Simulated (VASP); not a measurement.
# Rh: convergence, partial densities around the Fermi level

Rh, Fm-3m (no. 225), 1 atom in the cell. LDA, partial densities in energy windows; PAW potentials Rh_pv (LDA set). VASP 6.6.1.

Wanted: states in the windows, as if all were filled within 5 %; shares of the elements in the window within 0.02.

POSCAR:
```
Rh
1.0
    0.0000000000      1.8978500000      1.8978500000
    1.8978500000      0.0000000000      1.8978500000
    1.8978500000      1.8978500000      0.0000000000
Rh
1
Direct
    0.0000000000      0.0000000000      0.0000000000
```

The series start from k mesh: 15 × 15 × 15; Cutoff ENCUT (eV): 500; Smearing SIGMA (eV): 0.05. Each series keeps the choices made before it, and each single choice may use up half of a tolerance. Times cover all steps of a run.

## k mesh

| k mesh | States in the windows, as if all were filled, largest deviation against the largest value | Shares of the elements in the window, largest deviation | Time (s) |
|---|---|---|---|
| 6 × 6 × 6 | 13 % | 0.000 | 8.1 |
| 10 × 10 × 10 | 3.8 % | 0.000 | 14 |
| 15 × 15 × 15 | 2.9 % | 0.000 | 23 |
| 21 × 21 × 21 (reference) | 0 % | 0.000 | 46 |

## Cutoff ENCUT (eV)

| Cutoff ENCUT (eV) | States in the windows, as if all were filled, largest deviation against the largest value | Shares of the elements in the window, largest deviation | Time (s) |
|---|---|---|---|
| 300 | 0 % | 0.000 | 25 |
| 400 | 0 % | 0.000 | 32 |
| 500 | 0.00032 % | 0.000 | 46 |
| 700 (reference) | 0 % | 0.000 | 65 |

## Smearing SIGMA (eV)

| Smearing SIGMA (eV) | States in the windows, as if all were filled, largest deviation against the largest value | Shares of the elements in the window, largest deviation | Time (s) |
|---|---|---|---|
| 0.2 | 0.11 % | 0.000 | 24 |
| 0.05 | 0.00032 % | 0.000 | 25 |
| 0.02 (reference) | 0 % | 0.000 | 28 |

## Question

The rows run from the loosest to the tightest. For each series: choose the loosest value from which every tighter one stays within half of the tolerance.

## Answer

- k mesh: 21 × 21 × 21, the tightest run, since the next looser one is off by more than half of the tolerance (convergence isn't shown beyond it)
- Cutoff ENCUT (eV): 300
- Smearing SIGMA (eV): 0.2

## All choices together

| Input | States in the windows, as if all were filled, largest deviation against the largest value | Shares of the elements in the window, largest deviation | Time (s) |
|---|---|---|---|
| program defaults, k points 0.5 per Å apart (naive) | 13 % | 0.000 | 4.7 |
| chosen settings | 0.11 % | 0.000 | 24 |
| reference settings throughout | 0 % | 0.000 | 58 |

The chosen settings stay within the tolerance of the reference run, but the reference itself isn't shown to be converged in: k mesh.

The naive input against the chosen one: 6 × 6 × 6 k points instead of 21 × 21 × 21; PREC left to the program instead of Accurate; ENCUT left to the program instead of 300; EDIFF left to the program instead of 1e-6; ISMEAR left to the program instead of 0; SIGMA left to the program instead of 0.2; LASPH left to the program instead of yes; LMAXMIX left to the program instead of 4.

Values of the reference run: States in the windows, as if all were filled: 0.6462, 1.234, 1.548, 3.11 electrons a cell; Shares of the elements in the window: 1, 1, 1, 1.

## The input

INCAR.step1:
```
SYSTEM = Rh
ALGO = Normal ; EDIFF = 1E-6
ENCUT = 300 ; GGA = CA
ISMEAR = 0 ; KPAR = 2
LASPH = .True. ; LCHARG = .False.
LMAXMIX = 4 ; LREAL = .False.
LWAVE = .True. ; NBANDS = 18
NELM = 120 ; PREC = Accurate
SIGMA = 0.2
```

INCAR.step2, as INCAR.step1 but for:
```
- KPAR = 2
- LWAVE = .True.
+ EINT = -0.25 0.25
+ ISTART = 1
+ LPARD = .True.
+ LWAVE = .False.
+ NBMOD = -3
```

INCAR.step3, as INCAR.step2 but for:
```
- EINT = -0.25 0.25
+ EINT = -1 0
```

INCAR.step4 to INCAR.step5 change the same tag again: EINT = 0 1, -3 -1.

KPOINTS:
```
Automatic mesh
0
Gamma
  21 21 21
  0 0 0
```

Commands (each step's output is kept before the next begins):
```
cat potpaw_LDA.64/Rh_pv/POTCAR > POTCAR
cp INCAR.step1 INCAR
mpirun -np 2 vasp_std > vasp.out
cp INCAR.step2 INCAR
mpirun -np 1 vasp_std > vasp.out
cp INCAR.step3 INCAR
mpirun -np 1 vasp_std > vasp.out
cp INCAR.step4 INCAR
mpirun -np 1 vasp_std > vasp.out
cp INCAR.step5 INCAR
mpirun -np 1 vasp_std > vasp.out
```

The chosen input took VASP 6.6.1 24 s on up to 2 cores (AMD EPYC 7R43 (Zen 3)), a shared host.

## An input that fails: no bands or window named, so no partial file is written

It stopped.

Changes against the starting input:
```
(step 2)
- NBMOD = -3
- EINT = -0.25 0.25
```
